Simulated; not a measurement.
## Zone-centre phonons of ZrN at 18 GPa: input and output

Level of theory: DFT PBEsol, scalar-relativistic, plane waves, PAW.

Launched with:
```bash
dft run input.yaml --threads 1 --pin off --max-ram 3072MiB --backend cpu --events-out ev --progress --plain --runs-dir out
```

Input (bare energies are in eV):
```yaml
crystal:
  lattice:
    - [3.097826351, 0.0, 0.0]
    - [-1.5489131755, 2.6827963165, 0.0]
    - [0.0, 0.0, 5.34315912]
  atoms:
    - { symbol: Zr, position: [0.3333333333, 0.6666666667, 0.25] }
    - { symbol: Zr, position: [0.6666666667, 0.3333333333, 0.75] }
    - { symbol: "N", position: [0.0, 0.0, 0.0] }
    - { symbol: "N", position: [0.0, 0.0, 0.5] }
basis:
  ecutwfc: 420
kpoints:
  mp_grid: { grid: [18, 18, 8] }
hamiltonian:
  xc: pbesol
scf:
  occupations: { method: fermi_dirac, width: 0.15 }
output:
  eigenvalues: true
phonons:
  method: dfpt
  eigenvectors: true
```

The end of the output:
```
--- Phonons (Γ-DFPT): 4 representative perturbations + reference, on 695 of 2592 k-points (Σ response iterations 12) ---
  k mesh reduced under 2 symmetry operations, with k and −k counted as one. Each operation leaves every solved perturbation unchanged. A smaller set is not used because it would not reduce the number of displacements ...
  ASR residual: 3.637e-4 → 0.000e0 eV/Å²; symmetrization residual: 4.907e-6 eV/Å²
  ASR residual per site (eV/Å²): 3.64e-4 3.64e-4 5.74e-5 5.74e-5
  Γ frequencies (cm⁻¹): 0.00 0.00 0.00 208.92 208.92 266.27 515.03 515.03 529.42 529.42 533.30 701.27
  non-analytic LO–TO correction: not included (Born effective charges unavailable; polar crystals: no LO–TO splitting at Γ)
```

Time: 4.7 min on 1 thread of Intel(R) Xeon(R) Platinum 8259CL CPU @ 2.50GHz (Skylake/Cascade Lake), on a shared host, peak memory 2.3 GiB.

In a metal, frequencies and elastic constants depend on the k mesh and the smearing, soft modes and shear constants most. Other phases may be more stable at this pressure.

This form isn't the usual stable structure of the compound at low pressure.